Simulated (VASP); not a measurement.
## Al2O3: relaxation of cell and atoms with PBE

Crystal: Al2O3.

```
Al O
1.0
     2.39880    1.38495    4.46271
    -2.39880    1.38495    4.46271
     0.00000   -2.76990    4.46271
Al O
4 6
Direct
  0.69320 0.69320 0.69320
  0.30680 0.30680 0.30680
  0.50000 0.50000 0.50000
  0.00000 0.00000 0.00000
  0.10797 0.39604 0.72036
  0.27964 0.89203 0.60396
  0.60396 0.27964 0.89203
  0.39604 0.72036 0.10797
  0.72036 0.10797 0.39604
  0.89203 0.60396 0.27964
```

Measurements of this composition are mostly on another form, of space group No. 167.

| Property | Result |
| --- | --- |
| Program | VASP 6.6.1 |
| Task | relaxation of cell and atoms |
| Functional | PBE |
| Potentials or basis | VASP PAW PBE potentials, release 64 (Al, O) |
| Cutoff | 600 eV |
| k mesh | 5 × 5 × 5 |
| Occupations | fermi-dirac, width 0.05 eV |
| Spin | no spin polarisation |
| Target pressure | 30 GPa |
| Further INCAR settings | ALGO = Normal; EDIFF = 1e-06; IBRION = 2; EDIFFG = -0.01; NSW = 40; ISIF = 3 |
| Target pressure | 30 GPa |

| Item | Value |
| --- | --- |
| Relaxed volume | 8.12 Å³/atom |
| Relaxed cell | a = 5.057 Å, b = 5.057 Å, c = 5.057 Å, α = 55.17°, β = 55.17°, γ = 55.17° |
| Space group after relaxing (to 0.05 Å) | R-3 (No. 148) |
| Energy change on relaxing (the enthalpy is what falls) | +83.4 meV/atom |
| Ionic steps | 14 |
| Pressure after relaxing | 30.0 GPa |
| Largest force after relaxing | 0.006 eV/Å |
| Band gap on the k mesh | 6.87 eV, direct |

Forces in eV/Å, atoms in the order of the input:
```
Al   0.000  0.000  0.006
Al   0.000  0.000 -0.006
Al   0.000  0.000  0.000
Al   0.000  0.000  0.000
O    0.002  0.000  0.002
O    0.001 -0.002 -0.002
O    0.001  0.002 -0.002
O   -0.001 -0.002  0.002
O   -0.001  0.002  0.002
O   -0.002  0.000 -0.002
```

Stress tensor (GPa, compression positive):
```
29.97  0.00  0.00
 0.00 29.97  0.00
 0.00  0.00 30.08
```

The path:
| step | energy change (eV) | largest force (eV/Å) | pressure (GPa) | volume (Å³) |
| --- | --- | --- | --- | --- |
| 1 | 0.0000 | 0.2434 | 7.63 | 88.96 |
| 2 | 3.2439 | 1.6088 | 71.86 | 73.91 |
| 3 | 0.7493 | 0.7665 | 29.93 | 82.19 |
| 4 | 0.7782 | 0.7798 | 30.55 | 82.03 |
| 5 | 0.8396 | 0.3118 | 30.28 | 81.24 |
| 6 | 0.8406 | 0.3132 | 30.30 | 81.24 |
| 7 | 0.8208 | 0.1383 | 29.69 | 81.28 |
| 8 | 0.8216 | 0.1597 | 29.76 | 81.28 |
| 9 | 0.8401 | 0.0619 | 30.20 | 81.16 |
| 10 | 0.8507 | 0.0590 | 30.41 | 81.10 |
| 11 | 0.8144 | 0.0335 | 29.50 | 81.30 |
| 12 | 0.8245 | 0.0314 | 29.77 | 81.24 |
| 13 | 0.8382 | 0.0145 | 30.09 | 81.17 |
| 14 | 0.8342 | 0.0055 | 30.01 | 81.19 |

Final structure:
```yaml
crystal:
  lattice:
    - [2.34174, 1.35201, 4.27389]
    - [-2.34174, 1.35201, 4.27389]
    - [0.00000, -2.70401, 4.27389]
  atoms:
    - { symbol: Al, position: [0.69613, 0.69613, 0.69613] }
    - { symbol: Al, position: [0.30387, 0.30387, 0.30387] }
    - { symbol: Al, position: [0.50000, 0.50000, 0.50000] }
    - { symbol: Al, position: [0.00000, 0.00000, 0.00000] }
    - { symbol: O, position: [0.10914, 0.39549, 0.72823] }
    - { symbol: O, position: [0.27177, 0.89086, 0.60451] }
    - { symbol: O, position: [0.60451, 0.27177, 0.89086] }
    - { symbol: O, position: [0.39549, 0.72823, 0.10914] }
    - { symbol: O, position: [0.72823, 0.10914, 0.39549] }
    - { symbol: O, position: [0.89086, 0.60451, 0.27177] }
```

Levels at points of the mesh, in eV from the valence-band top:
```csv
k point,band 21,band 22,band 23,band 24,band 25,band 26,band 27,band 28
"(0.00, 0.00, 0.00)",-0.94,-0.17,-0.17,0.00,6.87,9.36,11.82,12.21
```

Run time: 6.1 min on 1 thread of Intel(R) Xeon(R) 6975P-C (Granite Rapids), on a shared host, peak memory 0.28 GiB.

Caveat: the cell is relaxed towards a set pressure, so the enthalpy falls and the energy may rise. A hybrid or GW would open this gap; PBE tends to underestimate it.
